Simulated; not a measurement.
(001) slab cut from the bulk of Ti, 15 Å of vacuum:

```
CELL_PARAMETERS angstrom
4.51529 0.00000 0.00000
-2.25765 3.91036 0.00000
0.00000 0.00000 23.39638
ATOMIC_POSITIONS crystal
Ti 0.00000 0.00000 0.32056
Ti 0.33333 0.66667 0.38037
Ti 0.66667 0.33333 0.38037
Ti 0.00000 0.00000 0.44019
Ti 0.33333 0.66667 0.50000
Ti 0.66667 0.33333 0.50000
Ti 0.00000 0.00000 0.55981
Ti 0.33333 0.66667 0.61963
Ti 0.66667 0.33333 0.61963
Ti 0.00000 0.00000 0.67944
```

All numbers below come from an electronic-structure code, DFT PBEsol, scalar-relativistic, plane waves, PAW. Cutoff 420 eV; k points 9×9×1 on the computed 10-atom cell (Γ-centred); Gaussian smearing, width 0.10 eV; no spin polarisation. The cell repeats along c with a dipole correction in the vacuum.

This base run converges in 9 iterations with a largest force of 1.198 eV/Å and a work function of 3.23 eV on the top face.

One setting at a time is then changed, some of them on purpose to poor values; changes count from the base run, energies are extrapolated to zero smearing, γ keeps the base's bulk energy, atoms stay where they are, and risky runs are capped at 50 to 100 iterations.

(1) What does each change do? k mesh 9×9×3; field of -0.3 V/Å along c; no dipole correction, vacuum of 5 Å; the slab thickened to 16 atoms (same faces, atoms at the bulk's places); k mesh 4×4×1; cutoff 700 eV; n_extra_bands = 30; at most 2 SCF iterations.

Results:

(1)
```tsv
change	outcome	SCF iterations	ΔE (meV/atom)	Δγ (J/m²)	Δφ top (eV)	largest force (eV/Å)	largest change of a force (eV/Å)
k mesh 9×9×3	converged	9	0.0	0.000	0.00	1.198	0.000
field of -0.3 V/Å along c	converged	12	-5.1			1.226	0.039
no dipole correction, vacuum of 5 Å	converged	9	-5.8	-0.026		1.129	0.069
the slab thickened to 16 atoms (same faces, atoms at the bulk's places)	converged	9	-179.1	-0.008	0.00	1.147	
k mesh 4×4×1	converged	9	+2.1	+0.009	-0.02	1.168	0.030
cutoff 700 eV	converged	9	-1.1		0.00	1.199	0.000
n_extra_bands = 30	converged	9	0.0	0.000	0.00	1.198	0.000
at most 2 SCF iterations	not converged	2
```

The reference crystal is a form of Ti, which isn't its usual structure.

Timing: 10 timed runs behind this (inputs of 3 to 16 atoms; 1 unconverged or failed) lasted 9.4 s to 2 min of wall time each (median 43 s), on one thread of Intel Xeon 6975P-C (Granite Rapids), where recorded. Of these: PBEsol cell relaxation (3 atoms), 24 s; PBEsol single point (8 runs, 10 to 16 atoms), 9.4 s to 2 min each. Launch command of the longest: `dft run input.yaml --threads 1 --pin off --max-ram 3072MiB --backend cpu --events-out ev --progress --plain --runs-dir out`. The times give a sense of scale, and aren't a controlled comparison. Some hosts were shared with other jobs. The program was a development build.
